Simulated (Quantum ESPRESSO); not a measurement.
# BiO (R3m) in Quantum ESPRESSO: notebook, part 3 of 3

Quantum ESPRESSO 7.5. The steps go on from the part before.

## 4. Phonons, RPBE

The input, pw.in:

```
&CONTROL
  calculation = 'scf'
  prefix = 'pwscf'
  outdir = './tmp'
  pseudo_dir = './pseudo'
  tprnfor = .true.
  tstress = .true.
  disk_io = 'low'
/
&SYSTEM
  ibrav = 0
  celldm(1) = 8
  nat = 2
  ntyp = 2
  ecutwfc = 84
  nbnd = 17
  input_dft = 'rpbe'
  occupations = 'smearing'
  smearing = 'mv'
  degauss = 0.01469973
/
&ELECTRONS
  conv_thr = 4d-10
  electron_maxstep = 120
  mixing_beta = 0.5
/
ATOMIC_SPECIES
Bi   208.9804 Bi.upf
O     15.9990 O.upf
CELL_PARAMETERS alat
  0.4724075653426   0.2727446350226   0.7375432613283
 -0.4724075653426   0.2727446350226   0.7375432613283
  0.0000000000000  -0.5454892700451   0.7375432613283
ATOMIC_POSITIONS crystal
Bi     0.0072720000    0.0072720000    0.0072720000
O      0.2677280000    0.2677280000    0.2677280000
K_POINTS automatic
7 7 7 0 0 0
```

The input, relax.in:

```
&CONTROL
  calculation = 'vc-relax'
  prefix = 'pwscf'
  outdir = './tmp'
  pseudo_dir = './pseudo'
  tprnfor = .true.
  tstress = .true.
  disk_io = 'low'
  nstep = 40
  forc_conv_thr = 0.0001
  etot_conv_thr = 1d-06
/
&SYSTEM
  ibrav = 0
  celldm(1) = 8
  nat = 2
  ntyp = 2
  ecutwfc = 84
  nbnd = 17
  input_dft = 'rpbe'
  occupations = 'smearing'
  smearing = 'mv'
  degauss = 0.01469973
/
&ELECTRONS
  conv_thr = 4d-10
  electron_maxstep = 120
  mixing_beta = 0.5
/
&IONS
  ion_dynamics = 'bfgs'
/
&CELL
  cell_dynamics = 'bfgs'
  press = 0
  press_conv_thr = 0.2
/
ATOMIC_SPECIES
Bi   208.9804 Bi.upf
O     15.9990 O.upf
CELL_PARAMETERS alat
  0.4724075653426   0.2727446350226   0.7375432613283
 -0.4724075653426   0.2727446350226   0.7375432613283
  0.0000000000000  -0.5454892700451   0.7375432613283
ATOMIC_POSITIONS crystal
Bi     0.0072720000    0.0072720000    0.0072720000
O      0.2677280000    0.2677280000    0.2677280000
K_POINTS automatic
7 7 7 0 0 0
```

The input, scf2.in:

```
&CONTROL
  calculation = 'scf'
  prefix = 'pwscf'
  outdir = './tmp'
  pseudo_dir = './pseudo'
  tprnfor = .true.
  tstress = .true.
  disk_io = 'low'
/
&SYSTEM
  ibrav = 0
  celldm(1) = 8
  nat = 2
  ntyp = 2
  ecutwfc = 84
  nbnd = 17
  input_dft = 'rpbe'
  occupations = 'smearing'
  smearing = 'mv'
  degauss = 0.01469973
/
&ELECTRONS
  conv_thr = 1d-13
  electron_maxstep = 120
  mixing_beta = 0.5
  startingpot = 'file'
  startingwfc = 'file'
/
ATOMIC_SPECIES
Bi   208.9804 Bi.upf
O     15.9990 O.upf
CELL_PARAMETERS alat
  0.4788086669479   0.2764403127527   0.7408555511697
 -0.4788086669479   0.2764403127527   0.7408555511697
 -0.0000000000000  -0.5528806255054   0.7408555511697
ATOMIC_POSITIONS crystal
Bi     0.0062016598    0.0062016598    0.0062016598
O      0.2687983402    0.2687983402    0.2687983402
K_POINTS automatic
7 7 7 0 0 0
```

The input, ph.in:

```
phonons of BiO
&INPUTPH
  prefix = 'pwscf'
  outdir = './tmp'
  tr2_ph = 1d-18
  fildyn = 'dyn'
  niter_ph = 90
  alpha_mix(1) = 0.4
/
0.0000000000 0.0000000000 0.0000000000
```

The input, dynmat.in:

```
&INPUT
  fildyn = 'dyn'
  asr = 'crystal'
  filout = 'dynmat.disp'
  fileig = 'dynmat.eig'
/
```

Potentials or basis: PseudoDojo 0.4.1 SR PBE standard.

Launch:

```bash
$ OMP_NUM_THREADS=1 mpirun -n 4 pw.x -nk 4 -in pw.in > pw.out
$ OMP_NUM_THREADS=1 mpirun -n 4 pw.x -nk 4 -in relax.in > relax.out
$ OMP_NUM_THREADS=1 mpirun -n 4 pw.x -nk 4 -in scf2.in > scf2.out
$ OMP_NUM_THREADS=1 mpirun -n 4 ph.x -nk 4 -in ph.in > ph.out
$ OMP_NUM_THREADS=1 mpirun -n 1 dynmat.x -in dynmat.in > dynmat.out
```

pw.out:

```text
This program is part of the open-source Quantum ESPRESSO suite
     for quantum simulation of materials; please cite
         "P. Giannozzi et al., J. Phys.:Condens. Matter 21 395502 (2009);
         "P. Giannozzi et al., J. Phys.:Condens. Matter 29 465901 (2017);
         "P. Giannozzi et al., J. Chem. Phys. 152 154105 (2020);
     in publications or presentations arising from this work. More details at

     IMPORTANT: XC functional enforced from input :
     Exchange-correlation= RPBE
                           (   1   4  44   4   0   0   0)
     Any further DFT definition will be discarded
     Please, verify this is what you really want

     Message from routine setup:
     using ibrav=0 with symmetry is DISCOURAGED, use correct ibrav instead

     K-points division:     npool     =       4
     Subspace diagonalization in iterative solution of the eigenvalue problem:
     a serial algorithm will be used

     G-vector sticks info
     --------------------
     sticks:   dense  smooth     PW     G-vecs:    dense   smooth      PW
     Sum        1275    1275    377                30359    30359    4921

     Using Slab Decomposition

     bravais-lattice index     =            0
     lattice parameter (alat)  =       8.0000  a.u.
     unit-cell volume          =     291.9320 (a.u.)^3
     number of atoms/cell      =            2
     number of atomic types    =            2
     number of electrons       =        21.00
     number of Kohn-Sham states=           17
     kinetic-energy cutoff     =      84.0000  Ry
     charge density cutoff     =     336.0000  Ry
     scf convergence threshold =      4.0E-10
[... 97 lines left out ...]
        k(   43) = (  -0.0000000  -0.0000000   0.5810797), wk =   0.0116618
        k(   44) = (  -0.0000000   1.0475524   0.1936932), wk =   0.0349854

     Dense  grid:    30359 G-vectors     FFT dimensions: (  45,  45,  45)

     Initial potential from superposition of free atoms

     starting charge      20.9991, renormalised to      21.0000
     Starting wfcs are   13 randomized atomic wfcs +    4 random wfcs

     Self-consistent Calculation

     iteration #  1     ecut=    84.00 Ry     beta= 0.50
     Davidson diagonalization with overlap
     ethr =  1.00E-02,  avg # of iterations =  6.5

     total energy              =    -196.87296433 Ry
     estimated scf accuracy    <       0.74406333 Ry
[... 78 lines left out ...]
     iteration # 13     ecut=    84.00 Ry     beta= 0.50
     Davidson diagonalization with overlap
     ethr =  3.79E-11,  avg # of iterations =  2.0

     End of self-consistent calculation

          k = 0.0000 0.0000 0.0000 (  3761 PWs)   bands (ev):

   -13.6854 -13.6854 -13.6683 -13.6534 -13.6534  -9.3831  -0.1010   5.8814
     5.8814   6.1381  12.3772  12.3772  12.6707  15.6811  20.3192  20.3192
    20.7341
[... 255 lines left out ...]
   -13.7524 -13.6753 -13.6707 -13.6272 -13.6242  -8.6161  -0.8938   4.3620
     5.2462   6.3180  10.6198  11.8353  12.7327  17.5139  19.1301  20.0761
    22.1297

     the Fermi energy is    10.2432 ev

!    total energy              =    -197.19116357 Ry
     estimated scf accuracy    <          7.6E-11 Ry
     smearing contrib. (-TS)   =      -0.00070090 Ry
     internal energy E=F+TS    =    -197.19046267 Ry

     The total energy is F=E-TS. E is the sum of the following terms:
     one-electron contribution =     -62.09229870 Ry
     hartree contribution      =      44.01252222 Ry
     xc contribution           =     -51.70933128 Ry
     ewald contribution        =    -127.40135491 Ry

     convergence has been achieved in  13 iterations

     Forces acting on atoms (cartesian axes, Ry/au):

     atom    1 type  1   force =    -0.00000000    0.00000000   -0.00075267
     atom    2 type  2   force =     0.00000000   -0.00000000    0.00075267

     Total force =     0.001064     Total SCF correction =     0.000015

     Computing stress (Cartesian axis) and pressure

          total   stress  (Ry/bohr**3)                   (kbar)     P=       25.18
   0.00017784  -0.00000000  -0.00000000           26.16       -0.00       -0.00
  -0.00000000   0.00017784  -0.00000000           -0.00       26.16       -0.00
   0.00000000  -0.00000000   0.00015786            0.00       -0.00       23.22

=------------------------------------------------------------------------------=
   JOB DONE.
=------------------------------------------------------------------------------=
```

scf2.out:

```text
This program is part of the open-source Quantum ESPRESSO suite
     for quantum simulation of materials; please cite
         "P. Giannozzi et al., J. Phys.:Condens. Matter 21 395502 (2009);
         "P. Giannozzi et al., J. Phys.:Condens. Matter 29 465901 (2017);
         "P. Giannozzi et al., J. Chem. Phys. 152 154105 (2020);
[... 463 lines left out ...]
  -0.00000000   0.00000202   0.00000000           -0.00        0.30        0.00
   0.00000000  -0.00000000   0.00000160            0.00       -0.00        0.24

=------------------------------------------------------------------------------=
   JOB DONE.
=------------------------------------------------------------------------------=
```

It took 8.8 min on 4 MPI ranks of Arm Neoverse V1, shared host; peak memory 0.36 GiB.

What came out:

| Property | Result |
| --- | --- |
| Free energy | -2682.9337 eV |
| Relaxed volume | 22.32 Å³/atom |
| Relaxed cell | a = 3.913 Å, b = 3.913 Å, c = 3.913 Å, α = 62.39°, β = 62.39°, γ = 62.39° |
| Space group after relaxing (to 0.05 Å) | R3m (No. 160) |
| Pressure after relaxing | 0.0 GPa |
| Band gap on the k mesh | none (metal or under the smearing width) |
| Highest phonon frequency at Γ | 132 cm⁻¹ |

The path:
```tsv
step	energy change (eV)	largest force (eV/Å)	pressure (GPa)	volume (Å³)
1	0.0000	0.0194	2.52	43.26
2	-0.0070	0.0138	1.48	43.82
3	-0.0106	0.0081	0.42	44.44
4	-0.0110	0.0055	0.01	44.68
5	-0.0110	0.0052	0.00	44.69
6	-0.0110	0.0050	-0.01	44.70
7	-0.0110	0.0046	-0.02	44.70
8	-0.0110	0.0042	-0.02	44.70
9	-0.0110	0.0035	-0.03	44.71
10	-0.0110	0.0025	-0.03	44.71
11	-0.0110	0.0010	-0.04	44.70
12	-0.0110	0.0011	-0.04	44.70
13	-0.0110	0.0032	-0.02	44.68
14	-0.0110	0.0034	-0.01	44.67
15	-0.0110	0.0032	0.00	44.66
16	-0.0110	0.0025	0.02	44.65
17	-0.0111	0.0013	0.03	44.63
18	-0.0111	0.0004	0.03	44.63
19	-0.0111	0.0004	0.01	44.64
```

Final structure:
```cif
data_structure
_symmetry_space_group_name_H-M 'P 1'
_symmetry_Int_Tables_number 1
_cell_length_a 3.9134
_cell_length_b 3.9134
_cell_length_c 3.9134
_cell_angle_alpha 62.391
_cell_angle_beta 62.391
_cell_angle_gamma 62.391
_cell_volume 44.64
loop_
_atom_site_label
_atom_site_type_symbol
_atom_site_fract_x
_atom_site_fract_y
_atom_site_fract_z
_atom_site_occupancy
Bi1 Bi 0.00620 0.00620 0.00620 1
O1 O 0.26880 0.26880 0.26880 1
```

Levels at points of the mesh, in eV from the Fermi level:
| k point | band 8 | band 9 | band 10 | band 11 | band 12 | band 13 |
| --- | --- | --- | --- | --- | --- | --- |
| (0.00, 0.00, 0.00) | -4.22 | -4.22 | -3.93 | 2.05 | 2.05 | 2.37 |

Phonon frequencies in cm⁻¹ (negative: imaginary):
| q point | frequencies |
| --- | --- |
| (0.000, 0.000, 0.000) | -2 -1 -1 92 92 132 |

Optical modes at Γ, degenerate ones joined:
```
cm⁻¹  components  symmetry     active in
  92           2         E  IR and Raman
 132           1        A1  IR and Raman
```

Caveat: the mesh is thin for the phonons of a metal; the potentials were made for another functional, which shifts forces and pressure; spin-orbit coupling is left out, which moves the levels of the heavy elements; an odd number of electrons without spin polarisation forces a metal; a magnetic or distorted state may lie lower.

## 5. Phonons, WC

pw.in, as its differences from that of step 4:

```diff
@@ -16,3 +16,3 @@
   nbnd = 17
-  input_dft = 'rpbe'
+  input_dft = 'wc'
   occupations = 'smearing'
```

relax.in, as its differences from that of step 4:

```diff
@@ -19,3 +19,3 @@
   nbnd = 17
-  input_dft = 'rpbe'
+  input_dft = 'wc'
   occupations = 'smearing'
```

The input, scf2.in:

```
&CONTROL
  calculation = 'scf'
  prefix = 'pwscf'
  outdir = './tmp'
  pseudo_dir = './pseudo'
  tprnfor = .true.
  tstress = .true.
  disk_io = 'low'
/
&SYSTEM
  ibrav = 0
  celldm(1) = 8
  nat = 2
  ntyp = 2
  ecutwfc = 84
  nbnd = 17
  input_dft = 'wc'
  occupations = 'smearing'
  smearing = 'mv'
  degauss = 0.01469973
/
&ELECTRONS
  conv_thr = 1d-13
  electron_maxstep = 120
  mixing_beta = 0.5
  startingpot = 'file'
  startingwfc = 'file'
/
ATOMIC_SPECIES
Bi   208.9804 Bi.upf
O     15.9990 O.upf
CELL_PARAMETERS alat
  0.4767538460459   0.2752539613557   0.6946095571830
 -0.4767538460459   0.2752539613557   0.6946095571830
  0.0000000000000  -0.5505079226996   0.6946095571877
ATOMIC_POSITIONS crystal
Bi     0.0008067798    0.0008067798    0.0008067798
O      0.2741932202    0.2741932202    0.2741932202
K_POINTS automatic
7 7 7 0 0 0
```

ph.in is that of step 4.

dynmat.in is that of step 4.

Potentials or basis: PseudoDojo 0.4.1 SR PBE standard.

Launch:

```bash
$ OMP_NUM_THREADS=1 mpirun -n 4 pw.x -nk 4 -in pw.in > pw.out
$ OMP_NUM_THREADS=1 mpirun -n 4 pw.x -nk 4 -in relax.in > relax.out
$ OMP_NUM_THREADS=1 mpirun -n 4 pw.x -nk 4 -in scf2.in > scf2.out
$ OMP_NUM_THREADS=1 mpirun -n 4 ph.x -nk 4 -in ph.in > ph.out
$ OMP_NUM_THREADS=1 mpirun -n 1 dynmat.x -in dynmat.in > dynmat.out
```

pw.out:

```text
This program is part of the open-source Quantum ESPRESSO suite
     for quantum simulation of materials; please cite
         "P. Giannozzi et al., J. Phys.:Condens. Matter 21 395502 (2009);
         "P. Giannozzi et al., J. Phys.:Condens. Matter 29 465901 (2017);
         "P. Giannozzi et al., J. Chem. Phys. 152 154105 (2020);
     in publications or presentations arising from this work. More details at

     IMPORTANT: XC functional enforced from input :
     Exchange-correlation= WC
                           (   1   4  11   4   0   0   0)
     Any further DFT definition will be discarded
     Please, verify this is what you really want

     Message from routine setup:
     using ibrav=0 with symmetry is DISCOURAGED, use correct ibrav instead

     K-points division:     npool     =       4
     Subspace diagonalization in iterative solution of the eigenvalue problem:
     a serial algorithm will be used

     G-vector sticks info
     --------------------
[... 201 lines left out ...]

   -13.7854 -13.7854 -13.7701 -13.7434 -13.7434  -9.7033  -0.4454   5.5490
     5.5490   5.8083  11.9671  11.9671  12.2718  15.1942  19.9174  19.9174
    20.3210
[... 255 lines left out ...]
   -13.8620 -13.7704 -13.7649 -13.7213 -13.7182  -8.9097  -1.2613   3.9844
     4.8971   5.9681  10.2927  11.4397  12.3543  17.0191  18.6753  19.6163
    21.6417

     the Fermi energy is     9.8794 ev

!    total energy              =    -196.87263410 Ry
     estimated scf accuracy    <          1.5E-11 Ry
     smearing contrib. (-TS)   =      -0.00068787 Ry
     internal energy E=F+TS    =    -196.87194624 Ry

     The total energy is F=E-TS. E is the sum of the following terms:
     one-electron contribution =     -61.85884683 Ry
     hartree contribution      =      43.69483699 Ry
     xc contribution           =     -51.30658149 Ry
     ewald contribution        =    -127.40135491 Ry

     convergence has been achieved in  11 iterations

     Forces acting on atoms (cartesian axes, Ry/au):

     atom    1 type  1   force =    -0.00000000   -0.00000000    0.00075418
     atom    2 type  2   force =     0.00000000    0.00000000   -0.00075418

     Total force =     0.001067     Total SCF correction =     0.000000

     Computing stress (Cartesian axis) and pressure

          total   stress  (Ry/bohr**3)                   (kbar)     P=      -24.80
  -0.00016579  -0.00000000  -0.00000000          -24.39       -0.00       -0.00
  -0.00000000  -0.00016579   0.00000000           -0.00      -24.39        0.00
   0.00000000   0.00000000  -0.00017422            0.00        0.00      -25.63

=------------------------------------------------------------------------------=
   JOB DONE.
=------------------------------------------------------------------------------=
```

Run time: 8.1 min. Hardware: 4 MPI ranks of Arm Neoverse V1, shared host; peak memory 0.36 GiB.

What came out:

| Item | Value |
| --- | --- |
| Free energy | -2678.6011 eV |
| Relaxed volume | 20.75 Å³/atom |
| Relaxed cell | a = 3.752 Å, b = 3.752 Å, c = 3.752 Å, α = 65.08°, β = 65.08°, γ = 65.08° |
| Space group after relaxing (to 0.05 Å) | R3m (No. 160) |
| Pressure after relaxing | 0.0 GPa |
| Band gap on the k mesh | none (metal or under the smearing width) |
| Highest phonon frequency at Γ | 183 cm⁻¹ |

Step by step:
| step | energy change (eV) | largest force (eV/Å) | pressure (GPa) | volume (Å³) |
| --- | --- | --- | --- | --- |
| 1 | 0.0000 | 0.0194 | -2.48 | 43.26 |
| 2 | -0.0068 | 0.0121 | -1.49 | 42.72 |
| 3 | -0.0104 | 0.0012 | 0.02 | 41.95 |
| 4 | -0.0104 | 0.0027 | 0.01 | 41.96 |
| 5 | -0.0104 | 0.0042 | 0.00 | 41.96 |
| 6 | -0.0105 | 0.0063 | 0.00 | 41.96 |
| 7 | -0.0105 | 0.0093 | 0.00 | 41.95 |
| 8 | -0.0106 | 0.0134 | 0.00 | 41.95 |
| 9 | -0.0107 | 0.0192 | -0.01 | 41.94 |
| 10 | -0.0108 | 0.0269 | -0.01 | 41.93 |
| 11 | -0.0109 | 0.0369 | -0.02 | 41.92 |
| 12 | -0.0110 | 0.0451 | -0.03 | 41.89 |
| 13 | -0.0112 | 0.0505 | -0.05 | 41.86 |
| 14 | -0.0114 | 0.0512 | -0.06 | 41.81 |
| 15 | -0.0118 | 0.0451 | -0.08 | 41.72 |
| 16 | -0.0123 | 0.0240 | -0.09 | 41.54 |
| 17 | -0.0125 | 0.0095 | -0.01 | 41.49 |
| 18 | -0.0125 | 0.0005 | 0.01 | 41.49 |
| 19 | -0.0125 | 0.0000 | 0.00 | 41.49 |

Final structure:
```yaml
crystal:
  lattice:
    - [2.01830, 1.16526, 2.94057]
    - [-2.01830, 1.16526, 2.94057]
    - [0.00000, -2.33053, 2.94057]
  atoms:
    - { symbol: Bi, position: [0.00081, 0.00081, 0.00081] }
    - { symbol: O, position: [0.27419, 0.27419, 0.27419] }
```

Phonon frequencies in cm⁻¹ (negative: imaginary):
```
              q point          frequencies
(0.000, 0.000, 0.000)  -3 -3 2 159 159 183
```

Optical modes at Γ, degenerate ones joined:
```tsv
cm⁻¹	components	symmetry	active in
159	2	E	IR and Raman
183	1	A1	IR and Raman
```

Caveat: the mesh is thin for the phonons of a metal; the potentials were made for another functional, which shifts forces and pressure; spin-orbit coupling is left out, which moves the levels of the heavy elements; an odd number of electrons without spin polarisation forces a metal; a magnetic or distorted state may lie lower.

## 6. Overview

```tsv
level	potentials or basis	gap on the mesh (eV)	pressure (GPa)
PBE	PseudoDojo 0.4.1 SR PBE standard	none	0.0
PBEsol	PseudoDojo 0.4.1 SR PBEsol standard	none	0.0
RPBE	PseudoDojo 0.4.1 SR PBE standard	none	0.0
WC	PseudoDojo 0.4.1 SR PBE standard	none	0.0
```

Alike in all rows: task phonons; no spin polarisation; cell relaxed; k mesh 7 × 7 × 7; cutoff (eV) 1143; smearing cold 0.2 eV.

Caveats: the mesh is thin for the phonons of a metal; spin-orbit coupling is left out, which moves the levels of the heavy elements; an odd number of electrons without spin polarisation forces a metal; a magnetic or distorted state may lie lower; the potentials were made for another functional, which shifts forces and pressure (some runs).

Absolute energies hang on the potentials; compare differences alone.
